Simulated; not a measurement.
The system is Pa.

```
Pa
1.0
    -1.96250    1.96250    1.61900
     1.96250   -1.96250    1.61900
     1.96250    1.96250   -1.61900
Pa
1
Direct
  0.00000 0.00000 0.00000
```

Base run:

| Property | Result |
| --- | --- |
| Program | unnamed code |
| Functional | PBEsol |
| Potentials or basis | built-in PAW |
| Cutoff | 420 eV |
| Density cutoff | 1680 eV |
| k mesh | 11 × 11 × 11 |
| Occupations | fermi-dirac, width 0.05 eV |
| Spin | no spin polarisation |

Its results: band gap on the k mesh none (metal or under the smearing width); pressure -6.1 GPa.

Question: The run is repeated on the same cell with these changes: functional from PBEsol to LDA; occupations from fermi-dirac, width 0.05 eV to gaussian, width 0.1 eV. What comes out?

Answer: Band gap on the k mesh none (metal or under the smearing width); pressure -8.1 GPa.

Caveats: spin-orbit coupling is left out, which moves the levels of the heavy elements; the PAW data sets come from PBE, with cores solved anew for the run's functional, which leaves a small shift of forces and pressure.

Not every run made on this cell is shown here.

Wall times: LDA single point, 1.5 s; PBEsol single point, 1.6 s. They ran on 2 threads of Arm Neoverse V1. The times give a sense of scale, and aren't a controlled comparison. The hosts were shared, and the program was a development build.
